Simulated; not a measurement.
ZnO: the effect of functional

Crystal: ZnO.

```
Zn O
1.0
     3.24353    0.00000    0.00000
    -1.62176    2.80898    0.00000
     0.00000    0.00000    7.03407
Zn O
2 2
Direct
  0.00000 0.00000 0.25000
  0.00000 0.00000 0.75000
  0.66667 0.33333 0.75000
  0.33333 0.66667 0.25000
```

Measurements of this composition are mostly on another form, of space group No. 186.

The cell isn't the ideal one: volume scaled by 0.96.

Alike in all runs:

| Item | Value |
| --- | --- |
| Program | unnamed code |
| Task | single point |
| Potentials or basis | all-electron LAPW, scalar-relativistic |
| Cutoff | 444 eV (chosen from the basis error) |
| Basis error allowed | 0.002 eV/atom |
| k mesh | 9 × 9 × 4 |
| Occupations | fermi-dirac, width 0.05 eV |
| Spin | no spin polarisation |

```csv
functional,gap on the mesh (eV),pressure (GPa)
LDA,?,?
PBEsol,0.77,-0.9
r2SCAN,1.14,-0.6
```

Problem. What does the run with functional LDA give?

Solution. gap on the mesh 0.76 eV; pressure -4.7 GPa.

Caveats: an odd mesh through Γ misses points on the zone boundary, where band edges often lie.

Wall time of the runs with 4 atoms in the input: LDA single point, 19 s; PBEsol single point, 20 s; r2SCAN single point, 22 s. They ran on 2 threads of Arm Neoverse V2. This isn't a like-for-like benchmark. The hosts were shared, and the program was a development build.
